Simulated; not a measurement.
The geometry is COD entry 1528933, unchecked; take it as a test cell. The listed cell was then made from it by scaling, straining or moving an atom.

An input for MoSe$_{2}$: DFT, LDA, all-electron PAW with datasets made for the crystal, scalar-relativistic.

Command: `dft run input.yaml --threads 1 --pin off --max-ram 6144MiB --backend cpu --events-out ev --progress --plain --runs-dir out` The run took 51 s on 1 thread of Intel(R) Xeon(R) Platinum 8488C (Sapphire Rapids), on a shared host, peak memory 1.4 GiB.

```yaml
crystal:
  lattice:
    - [1.6460009463, 0.9503190894, 6.27008]
    - [-1.6460009463, 0.9503190894, 6.27008]
    - [0.0, -1.9006381789, 6.27008]
  atoms:
    - { symbol: Mo, position: [0.6667, 0.6667, 0.6667] }
    - { symbol: Se, position: [0.2503666667, 0.2503666667, 0.2503666667] }
    - { symbol: Se, position: [0.4167, 0.4167, 0.4167] }
kpoints:
  mp_grid: { grid: [13, 13, 13] }
scf:
  occupations: { method: fermi_dirac, width: 0.08 }
hamiltonian:
  xc: lda
  pseudopotentials: { kind: all_electron, datasets: crystal }
output:
  forces: true
  stress: true
  eigenvalues: true
  efg: { contact_densities: true }
```

The results part of the log:

```
SCF 1 converged in 11 iterations: F = -242146.810126 eV  dr2 = 3.77e-8
  Residual-converged pass: ⟨swp⟩=4.1  Hψ=9670  notcnv=0  max |occ|·‖R‖ = 6.4e-6 eV (tolerance 6.5e-6 eV)  dr2=3.87e-8  dr2_onsite=1.11e-8  max |Δocc| = 7.5e-8
  greatest PAW one-centre occupation: 0.681 electrons in one spin orbital (limit 2), on the Se atom at site 2 (counted from 0), in its partial waves of l = 0
SCF converged after 11 iterations
Free energy (F): -242146.810126 eV
Harris-Foulkes:  -242146.810126 eV  (|F-HF|=3.19e-8)
Internal energy: -242146.809498 eV  (E = F + TS)
E sigma→0 (E₀):  -242146.809812 eV
Entropy (-TS):   -0.000628 eV (-0.209 meV/atom)
Past the cutoff: the bands carry plane waves up to 1.75 times it, of which those up to 1.5 times it add -0.000086 eV an atom, each by itself; the spheres take 0.000059 eV an atom off the energy for waves past 1.75 times it
By the cutoff:   a pressure is off by up to 0.005 GPa (1.2 times the spheres' own share and the shells' term, over an atom's volume, and 0.004 GPa: a bound that held against runs at twice the plane waves)
Past the cutoffs: a stress includes 0.0023 GPa for waves and charges beyond them, in addition to the slope of what the spheres take
In the spheres:  the bands' charges fall short by 8.3e-7 e at most (sound up to 1e-3), those of shells solved beside the bands by 5.2e-7 e (sound up to 5e-4)
Fermi energy:    14.277147 eV
--- Per-component energies (eV) ---
  The terms above E_closure are by the made datasets' own strengths, without shells solved beside the bands.
--- Forces (eV/Å), atoms counted from 1 ---
  atom   1  Mo     0.00000000    -0.00000000     0.11447707
  atom   2  Se     0.00000000     0.00000000    -1.53769032
  atom   3  Se     0.00000000    -0.00000000     1.42317719
  max |Σ_I F_I| component: 3.61e-5 eV/Å
--- Stress (GPa, compression-positive) ---
        1.939930       0.000000       0.000000
        0.000000       1.939930      -0.000000
        0.000000      -0.000000      11.944722
  P = ⅓ Tr σ = 5.2749 GPa (52.749 kbar)
  It holds what live shells' own plane waves past their cutoff add
--- PAW observables at the nuclei: V_zz in 10²¹ V/m², potentials from the cell's mean, atoms counted from 1 ---
  atom   1  Mo V_zz =    -9.746032   η = 0.0000   by run symmetry: allowed
            electrostatic potential = -6349.534305 V   contact ρ = 592750.870121 e/Å³
  atom   2  Se V_zz =   -12.324480   η = 0.0000   by run symmetry: allowed
            electrostatic potential = -4711.044854 V   contact ρ = 261696.528387 e/Å³
  atom   3  Se V_zz =   -12.626625   η = 0.0000   by run symmetry: allowed
            electrostatic potential = -4711.047118 V   contact ρ = 261696.589122 e/Å³
--- Band table (eV; the first three rows and the last of 231) ---
  k-point 0: bands = ["-1.4233", "0.2694", "6.9938", "10.6566", "10.6566", "11.7928", "11.7928", "12.8726", "13.3063", "16.2196", "16.2196", "16.8305", "16.8305"]
  k-point 1: bands = ["-1.3372", "0.2994", "7.0975", "10.4572", "10.7459", "11.5047", "11.6522", "12.8544", "13.4191", "16.0615", "16.3590", "16.3871", "16.7005"]
  k-point 2: bands = ["-1.0891", "0.3857", "7.3791", "9.9670", "10.8888", "11.0013", "11.3084", "12.7954", "13.3027", "15.6407", "16.0541", "16.3539", "16.7080"]
  k-point 230: bands = ["-1.0781", "-0.1280", "8.2318", "10.3816", "10.4356", "10.7253", "11.6870", "11.9363", "13.9258", "16.1016", "16.4463", "16.5044", "16.5747"]
```
